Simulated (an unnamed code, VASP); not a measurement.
**Li in VASP and in the unnamed code**

```
Li
1.0
    -1.75465    1.75465    1.75465
     1.75465   -1.75465    1.75465
     1.75465    1.75465   -1.75465
Li
1
Cartesian
  0.0000 0.0000 0.0000
```

Alike in both runs: task relaxation of cell and atoms; functional PBEsol; dispersion D4; k mesh 11 × 11 × 11; occupations fermi-dirac, width 0.05 eV; no spin polarisation.

|  | VASP | unnamed code |
| --- | --- | --- |
| version | VASP 6.6.1 | unnamed code |
| potentials or method | VASP PAW PBE potentials, release 64 (Li_sv) | unnamed-code PAW |
| plane-wave cutoff (eV) | 600 | 420 |
| valence electrons in the cell | 3 | 3 |

|  | VASP | unnamed code | unnamed code less VASP |
| --- | --- | --- | --- |
| relaxed volume (Å³/atom) | 19.82 | 20.08 | +0.256 |
| relaxed cell length with the largest relative difference (Å) | 2.953 | 2.966 | +0.0127 |
| energy change over the relaxation (meV/atom) | -6 | -4 | +1.5 |

Caveats: the cutoff is under 1.25 times the usual one of these potentials, so pressure, stress and relaxed cells hold a basis-set (Pulay) error (VASP); the PAW data sets were made with another functional, which shifts forces and pressure a little (VASP); pairwise dispersion overbinds metals, which lowers pressure and volume (VASP); the plane-wave basis is chosen anew once the cell has moved, so the energies of steps on either side of that aren't comparable (unnamed code).

Time and hardware:

- unnamed code: 2.7 s of wall time on 2 threads of an Intel Xeon at 2.7 GHz, started by `dft run input.yaml --threads 2 --pin off --max-ram 5632MiB --backend cpu --events-out ev --progress --plain --runs-dir out`.

Each time is that of a single run on a shared host, so it is rough. The unnamed code's time covers its whole relaxation, of 5 steps. The unnamed code was a development build.
